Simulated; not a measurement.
Energy ranking of Rb2ZnF4 structures

Theory: DFT PBE, scalar-relativistic, plane waves, PAW. Settings: cutoff 420 eV, Γ-centred meshes no coarser than 0.19 Å⁻¹ for metals and 0.3 Å⁻¹ for insulators (2π included), Gaussian smearing.

All energies are static (0 K, no zero-point motion). Only the structures computed here compete, so a lower one can exist. No run is spin-polarised.

```csv
#,started from,space group,atoms,V (Å³/atom),ΔE (meV/atom),gap on mesh (eV)
1,database cell,I4/mmm (No. 139),7,17.7,0,4.38
2,sites of a reported K2PdBr4 cell,P4/mmm (No. 123),7,22.7,105,3.59
```

The lowest structure: Space group I4/mmm (No. 139), tetragonal, a = 4.234 Å, c = 13.859 Å. Around Rb lie 9 F at 2.89–2.99 Å; Zn has 6 F at 2.03–2.12 Å; F on Wyckoff site e (2 atoms of the primitive cell) is coordinated by 1 Zn at 2.03 Å; F on Wyckoff site c (2 atoms of the primitive cell) is coordinated by 2 Zn at 2.12 Å. Its energy against the elements is -2.580 eV/atom. The zero of energy is the lowest elemental structures computed at the same level (F₂ as a molecule); no fitted shifts are applied.

Space group I4/mmm (No. 139). a = 4.234 Å, b = 4.234 Å, c = 13.859 Å, α = 90.00°, β = 90.00°, γ = 90.00°
```csv
atom,site,symmetry,x,y,z
Rb,4e,4mm,0.0000,0.0000,0.3549
Zn,2a,4/mmm,0.0000,0.0000,0.0000
F,4e,4mm,0.0000,0.0000,0.1466
F,4c,mmm.,0.0000,0.5000,0.0000
```

The second: Space group P4/mmm (No. 123), tetragonal, a = 6.545 Å, c = 3.708 Å. Rb has 8 F at 2.99 Å; Zn has 4 F at 1.94 Å; F has 1 Zn at 1.94 Å.

Run times: 8 of the runs behind this took 3.8 to 60 s of wall time each (median 31 s), on 1 to 2 threads of Arm Neoverse V1 (where recorded). Of these: PBE relaxation (2 atoms), 25 s on one thread; PBE cell relaxation (4 runs, 2 to 7 atoms), 37 to 60 s each on 1 to 2 threads. The times give a sense of scale, and aren't a controlled comparison. Some hosts were shared with other jobs. The program was a development build.
